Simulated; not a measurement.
The system is CrB4.

```xyz
5
Lattice="-1.4359 2.3741 2.7428 1.4359 -2.3741 2.7428 1.4359 2.3741 -2.7428" Properties=species:S:1:pos:R:3 pbc="T T T"
Cr    0.0000    0.0000    0.0000
B     0.0000    0.9178    1.8876
B     1.4359    1.4563    0.8552
B     0.0000    0.9178    3.5980
B     1.4359    1.4563   -0.8552
```

Base run:

```yaml
Program: an electronic-structure code
Functional: r2SCAN
Potentials_or_basis: built-in PAW
Cutoff: "500 eV (not typed: the program's choice for these potentials)"
k_mesh: 8 × 8 × 8
Occupations: fermi-dirac, width 0.05 eV
Spin: collinear spin, ferromagnetic start
Starting_moments: "[3.0, 0.0, 0.0, 0.0, 0.0] μB"
Hubbard_terms: Cr d U = 3 eV
```

Its results: band gap on the k mesh none (metal or under the smearing width); pressure 9.1 GPa; net moment 1.51 μB per cell; site moments Cr +1.65; B -0.06 μB; largest force 0.727 eV/Å.

The run is repeated on the same cell with these changes: hubbard terms from Cr d U = 3 eV to Cr d U = 6 eV. What comes out?

Band gap on the k mesh none (metal or under the smearing width); pressure 21.6 GPa; net moment 2.09 μB per cell; site moments Cr +2.42; B -0.12 μB; largest force 1.066 eV/Å.

Caveats: the magnetic or orbital state may not be the lowest; a cell with one magnetic atom can't hold antiferromagnetic order, which such compounds often take; the PAW data sets come from PBE, with cores solved anew for the run's functional, which leaves a small shift of forces and pressure; the U is typed as a test and isn't derived for this compound; forces of over 1 eV/Å show positions far from the minimum, so gaps and moduli don't describe the material at rest (some runs).

Of two timed runs behind this (inputs of 5 atoms), the shorter took 38 s of wall time and the longer 62 s, on 2 threads of Arm Neoverse V2. Launch command: `dft run input.yaml --threads 2 --pin off --max-ram 5632MiB --backend cpu --events-out ev --progress --plain --runs-dir out`. The hosts were shared with other jobs. The program was a development build.
